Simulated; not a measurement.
## Calculated field gradients at the nuclei for RbPO3

The cell is a computed structure from the Materials Project (it need not be an observed phase), taken as it stands.

```
Rb P O
1.0
     4.51777    0.00000    0.00000
     0.00000    6.09761    0.00000
     0.00000    0.00000   12.75847
Rb P O
4 4 12
Direct
  0.22802 0.75000 0.59542
  0.72802 0.75000 0.90458
  0.77198 0.25000 0.40458
  0.27198 0.25000 0.09542
  0.67752 0.25000 0.67506
  0.17752 0.25000 0.82494
  0.32248 0.75000 0.32494
  0.82248 0.75000 0.17506
  0.33551 0.25000 0.71186
  0.83551 0.25000 0.78814
  0.66449 0.75000 0.28814
  0.16449 0.75000 0.21186
  0.26534 0.53978 0.37998
  0.76534 0.96022 0.12002
  0.73466 0.03978 0.62002
  0.23466 0.46022 0.87998
  0.76534 0.53978 0.12002
  0.26534 0.96022 0.37998
  0.23466 0.03978 0.87998
  0.73466 0.46022 0.62002
```

Atom numbers follow the list; atoms alike are taken as one site, whose name carries the number of the first.

The numbers come from a DFT calculation (r2SCAN, plane waves and PAW, scalar-relativistic, 500 eV cutoff, Γ-centred 5×4×2 k-points, Fermi–Dirac smearing 0.02 eV).

V_zz is the principal component of the electric field gradient with the largest magnitude, η = (V_xx − V_yy)/V_zz and C_Q = eQV_zz/h. Directions are in the Cartesian axes of the cell vectors above, for the atom listed; none is given where the gradient is under 0.02 or η is above 0.95.

```tsv
site	first atom	first shell	V_zz (10²¹ V/m²)	η	direction of V_zz (x, y, z)
Rb	1	8 O at 2.86–3.43 Å	5.30	0.59	0.05 0.00 1.00
P	5	4 O at 1.48–1.61 Å	-8.55	0.55	0.00 1.00 0.00
O9	9	2 P at 1.61 Å, angle 133°	13.27	0.50	0.77 0.00 -0.64
O13	13	1 P at 1.48 Å; also 3 Rb at 2.86–3.04 Å	7.49	0.15	0.17 0.87 -0.47
```

At O9 V_zz runs parallel to the line that joins its two neighbours (within 1°). At O13 V_zz points along its bond to P (within 1°).

Without spin–orbit coupling (the program notes it for Rb) the gradients can shift by some per cent, and by up to a factor of two, as the program warns.

Run time: the run behind this (20 atoms in its input) took 95 s of wall time on one thread of Arm Neoverse V2. Launch command: `dft run input.yaml --threads 1 --pin off --max-ram 2560MiB --backend cpu --events-out ev --progress --plain --runs-dir out`. The host was shared, and the program was a development build.
